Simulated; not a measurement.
# Structures of BaLiF3: which is lowest?

Plane-wave DFT with scalar-relativistic PAW potentials, cutoff 420 eV, Γ-centred meshes chosen by cell and gap, Gaussian smearing with energies taken to zero width. Every cell was relaxed (cell and atoms) in a run of its own, within the symmetry of its start. Functional: PBE.

Relaxed structures (starts from databases or built by putting these elements on another compound's sites):
A. P6_3/mmc, 10 atoms in the computed cell, a = 5.692 Å, c = 4.704 Å; sites (symmetry × multiplicity) Ba -6m2 × 2, Li -3m. × 2, F mm2 × 6; start: built
B. Pm-3m, 5 atoms in the computed cell, a = 4.035 Å; sites (symmetry × multiplicity) Ba m-3m × 1, Li m-3m × 1, F 4/mm.m × 3; start: database

Question: Rank them by energy. Could pressure change the order?

Answer:
| structure | group | E − E(lowest) (meV/atom) | V (Å³/atom) | gap on mesh (eV) |
| --- | --- | --- | --- | --- |
| B | Pm-3m | 0.0 | 13.14 | 6.67 |
| A | P6_3/mmc | 24.0 | 13.20 | 7.29 |

B is lowest, 24 meV/atom under A. The lowest is also the densest of these, so pressure wouldn't bring one of the others in at first order. Other structures may lie lower than all of these, and vibrations aren't counted.

Spin-orbit coupling is left out, which matters for the bands of heavy elements.

Time and hardware: of two timed runs behind this (PBE cell relaxation; inputs of 5 to 10 atoms), the shorter needed 12 s of wall time and the longer 20 s, on one thread of Arm Neoverse V1 or Intel Xeon 6975P-C (Granite Rapids). Launch command: `dft run input.yaml --threads 1 --pin off --max-ram 2560MiB --backend cpu --events-out ev --progress --plain --runs-dir out`. The hosts were shared, and the program was a development build.
